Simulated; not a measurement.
# Na2Te: the gap against volume

Na2Te, Fm-3m, a = 7.332 Å. The structure is a COD entry; whether it is the stable form wasn't checked. The program: PBE, PAW, 420 eV, Γ-centred 6×6×6 mesh on 3 atoms, Gaussian smearing 0.02 eV; no spin polarisation. Symmetry fixes shape and atoms, so the cell is only scaled; x = ln(V/V0) with V0 = 32.842 Å³/atom. The gap is read at the mesh points alone.

```
      x gap y (eV)
-0.1278       2.385
-0.0943       2.287
-0.0619       2.196
-0.0305       2.110
 0.0000       2.030
 0.0296       1.955
 0.0583           ?
 0.0953       1.798
```

Fit a straight line to the other rows, give the volume deformation potential of the gap and its pressure coefficient, and predict the missing gap. B0 = 19.1 GPa.

Means x = -0.02709, y = 2.1087; Σ(Δx)² = 0.03481, ΣΔxΔy = -0.09172; the slope is their ratio. y = 2.0373 − 2.6350 x. The slope is the deformation potential a = dE_g/d ln V = -2.63 eV, and dE_g/dP = −a/B0 = 138 meV/GPa. At x = 0.0583 the fit asked for gives 1.884 eV. The run gave 1.885 eV, so the fit is 0.001 eV too low, within the rms miss on the fitted rows (0.008 eV).

Spin-orbit coupling is left out, which matters for the bands of heavy elements. Semilocal functionals give gaps under the measured ones; changes of the gap mostly carry over better.

Wall times with 3 atoms in the input, where recorded: PBE single point (7 runs), 1.5 to 2.1 s each; PBE cell relaxation, 7.4 s. They ran on one thread of Arm Neoverse V2. Launch command: `dft run input.yaml --threads 1 --pin off --max-ram 2560MiB --backend cpu --events-out ev --progress --plain --runs-dir out`. Each time covers all that its run computed. The hosts were shared with other jobs. The program was a development build.
